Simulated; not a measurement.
GdP: energy against volume and a worked fit

It takes space group Fm-3m (No. 225, cubic). The conventional cell has a = 5.740 Å, b = 5.740 Å, c = 5.740 Å, α = 90.00°, β = 90.00°, γ = 90.00°. Around Gd (site symmetry m-3m) lie 6 P at 2.87 Å. Around P (site symmetry m-3m) lie 6 Gd at 2.87 Å.

The cell comes from a database or a generator and needn't be the stable form of this composition.

The cell was scaled at fixed shape and fractions and run with an electronic-structure code, all-electron LAPW, scalar-relativistic; PBEsol, k mesh 8 × 8 × 8 on the cell of 2 atoms, fermi-dirac occupations of 0.05 eV, collinear spin, ferromagnetic start, no spin-orbit coupling. Energies are those that the program minimises, any entropy of the smearing included. For a metal such a mesh isn't converged to the digits shown. The magnetic state is the one that the start led to, which needn't be the lowest. Plain semilocal runs treat an open f shell poorly.

| V (Å³/atom) | energy over the lowest row (meV/atom) |
| --- | --- |
| 22.2201 | 1.42 |
| 22.6928 | 0.00 |
| 23.1656 | ? |
| 23.6384 | 12.15 |
| 24.1111 | 24.77 |
| 24.5839 | 41.21 |
| 25.0567 | 61.09 |

Task: Fit the third-order Birch-Murnaghan form, give V0, B0 and B′, and predict the energy left open.

Result: With y = (V0/V)^(2/3), E = E0 + (9 V0 B0/16) [(y - 1)³ B′ + (y - 1)² (6 - 4y)]. Least squares through the rows shown give V0 = 22.5798 Å³/atom, E0 = -0.15 meV, B0 = 85.55 GPa (1 eV/Å³ = 160.218 GPa) and B′ = 3.86, with a largest miss of 0.00 meV. At V = 23.1656 the form with these constants gives 3.74 meV; the run gave 3.74 meV an atom.

Run time: the PBEsol equation of state behind this (2 atoms in its input) needed 78 s of wall time on 2 threads of Arm Neoverse V2. The host was shared with other jobs. The program was a development build.
